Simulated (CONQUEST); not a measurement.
The system is SiC (Moissanite 3C).

```
CELL_PARAMETERS angstrom
3.08157 0.00000 0.00000
0.00000 3.08157 0.00000
0.00000 0.00000 4.35800
ATOMIC_POSITIONS crystal
Si 0.49646 0.52373 0.49926
Si 0.99646 0.02373 0.99926
C 0.00593 0.51903 0.26403
C 0.50593 0.01903 0.76403
```

The cell isn't the ideal one: atoms moved at random, drawn with an rms of 0.05 Å.

Program: CONQUEST 1.3. Alike in all runs: task single point; level PBE; no spin polarisation; cell atoms moved at random, drawn with an rms of 0.05 Å; k mesh 9 × 9 × 6; smearing fermi-dirac 0.05 eV.

**Question.** Order these runs on this cell by their band gap on the k mesh, lowest first.
A. potentials or basis PseudoDojo NC PBE, DZP, multi-site functions of range 12 bohr, grid cutoff 120 Ha
B. potentials or basis PseudoDojo NC PBE, DZP, multi-site functions of range 8 bohr, grid cutoff 120 Ha
C. potentials or basis PseudoDojo NC PBE, DZP, multi-site functions of range 6.5 bohr, grid cutoff 120 Ha
D. potentials or basis PseudoDojo NC PBE, DZP, multi-site functions of range 3 bohr, grid cutoff 120 Ha
E. potentials or basis PseudoDojo NC PBE, DZP, multi-site functions of range 5 bohr, grid cutoff 120 Ha

**Answer.** A (1.03 eV), C (1.19 eV), B (1.38 eV), D (6.15 eV), E (6.88 eV).

Caveats: multi-site functions contract the basis, which raises the energy a little and makes forces and stress less exact; the basis of atomic orbitals isn't converged, which shifts pressures, moduli and gaps; an odd mesh through Γ misses points on the zone boundary, where band edges often lie (some runs); the box holds several primitive cells, so bands are folded and the points are those of the box's own zone (some runs).

Run times: 5 timed runs behind this (PBE single point) took 31 s to 2.1 min of wall time each (median 45 s), on one thread of Intel Xeon 6975P-C (Granite Rapids). Launch command: `Conquest`. The hosts were shared with other jobs.
